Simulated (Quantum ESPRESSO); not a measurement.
Here is a Quantum ESPRESSO 7.5 calculation.

The input scf.in:

```
&CONTROL
  calculation = 'scf'
  prefix = 'pwscf'
  outdir = './tmp'
  pseudo_dir = './pseudo'
/
&SYSTEM
  ibrav = 0
  nat = 3
  ntyp = 2
  ecutwfc = 58
  nbnd = 19
  occupations = 'smearing'
  smearing = 'fd'
  degauss = 0.00367493
  force_symmorphic = .true.
/
&ELECTRONS
  conv_thr = 6d-10
  electron_maxstep = 120
  mixing_beta = 0.5
/
ATOMIC_SPECIES
Hf   178.4900 Hf.upf
S     32.0600 S.upf
CELL_PARAMETERS angstrom
   3.6396641800    0.0000000000    0.0000000000
  -1.8198320900    3.1520416411    0.0000000000
   0.0000000000    0.0000000000    6.0555624700
ATOMIC_POSITIONS crystal
Hf     0.0000000000    0.0000000000    0.0000000000
S      0.3333333333    0.6666666667    0.2360479500
S      0.6666666667    0.3333333333    0.7639520500
K_POINTS automatic
12 12 6 0 0 0
```

Contents of nscf.in:

```
&CONTROL
  calculation = 'nscf'
  prefix = 'pwscf'
  outdir = './tmp'
  pseudo_dir = './pseudo'
/
&SYSTEM
  ibrav = 0
  nat = 3
  ntyp = 2
  ecutwfc = 58
  nbnd = 212
  occupations = 'fixed'
  force_symmorphic = .true.
/
&ELECTRONS
  conv_thr = 1d-08
  diago_full_acc = .true.
  diago_thr_init = 1d-06
/
ATOMIC_SPECIES
Hf   178.4900 Hf.upf
S     32.0600 S.upf
CELL_PARAMETERS angstrom
   3.6396641800    0.0000000000    0.0000000000
  -1.8198320900    3.1520416411    0.0000000000
   0.0000000000    0.0000000000    6.0555624700
ATOMIC_POSITIONS crystal
Hf     0.0000000000    0.0000000000    0.0000000000
S      0.3333333333    0.6666666667    0.2360479500
S      0.6666666667    0.3333333333    0.7639520500
K_POINTS automatic
3 3 4 0 0 0
```

Potentials or basis: PseudoDojo 0.4.1 SR PBE standard.

Command:

```bash
$ OMP_NUM_THREADS=1 pw.x -in scf.in > scf.out
$ OMP_NUM_THREADS=1 pw.x -in nscf.in > nscf.out
```

Predict the band gap on the k mesh, mean-field level.

1.44 eV, indirect (least direct gap 2.01 eV).

Caveat: the k mesh is coarse (spacing up to 0.66 Å⁻¹), so the values aren't converged; spin-orbit coupling is left out, which moves the levels of the heavy elements; an odd mesh through Γ misses points on the zone boundary, where band edges often lie.

The PBE single point behind this (3 atoms in its input) took 2.8 min (wall time) on one thread of Arm Neoverse V2. The host was shared, so the time is rough.
